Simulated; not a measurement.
Here is a calculation.

The input input.yaml:

```yaml
crystal:
  lattice:
    - [-2.5495, 2.5495, 2.12]
    - [2.5495, -2.5495, 2.12]
    - [2.5495, 2.5495, -2.12]
  atoms:
    - { symbol: Fe, position: [0.667, 0.833, 0.5], spin: 3.0 }
    - { symbol: Fe, position: [0.833, 0.333, 0.166], spin: 3.0 }
    - { symbol: Fe, position: [0.333, 0.167, 0.5], spin: 3.0 }
    - { symbol: Fe, position: [0.167, 0.667, 0.834], spin: 3.0 }
    - { symbol: B, position: [0.25, 0.25, 0.0] }
    - { symbol: B, position: [0.75, 0.75, 0.0] }
hamiltonian:
  xc: r2scan
  pseudopotentials: { kind: paw }
magnetization:
  spin_polarized: true
kpoints:
  mp_grid: { grid: [8, 8, 8] }
scf:
  occupations: { method: fermi_dirac, width: 0.05 }
output:
  forces: true
  stress: true
  eigenvalues: true
relax:
  f_tol: 0.01
  max_steps: 40
  cell: { stress_tol: 0.05 }
```

Potentials or basis: built-in PAW.

Launch:

```console
$ dft run input.yaml --threads 2 --pin off --max-ram 5632MiB --backend cpu --events-out ev --progress --plain --runs-dir out
```

Q: Predict the band gap on the k mesh.

A: None (metal or under the smearing width).

Q: Predict the site moments.

A: Fe +2.45; B -0.18 μB.

Q: Estimate the relaxed volume.

A: 9.14 Å³/atom.

Q: Predict the relaxed cell.

A: a = 4.177 Å, b = 4.177 Å, c = 4.177 Å, α = 104.86°, β = 104.86°, γ = 119.16°.

Stress tensor (GPa, compression positive):
```
 0.04  0.00  0.00
 0.00  0.04  0.00
 0.00  0.00 -0.05
```

Caveat: the magnetic or orbital state may not be the lowest; the PAW data sets come from PBE, with cores solved anew for the run's functional, which leaves a small shift of forces and pressure.

Cost: a run of the r2SCAN cell relaxation behind this (6 atoms in its input) needed 2.5 min of wall time on 2 threads of Arm Neoverse V1, with a peak memory of 0.73 GiB. The host was shared with other jobs. The program was a development build.
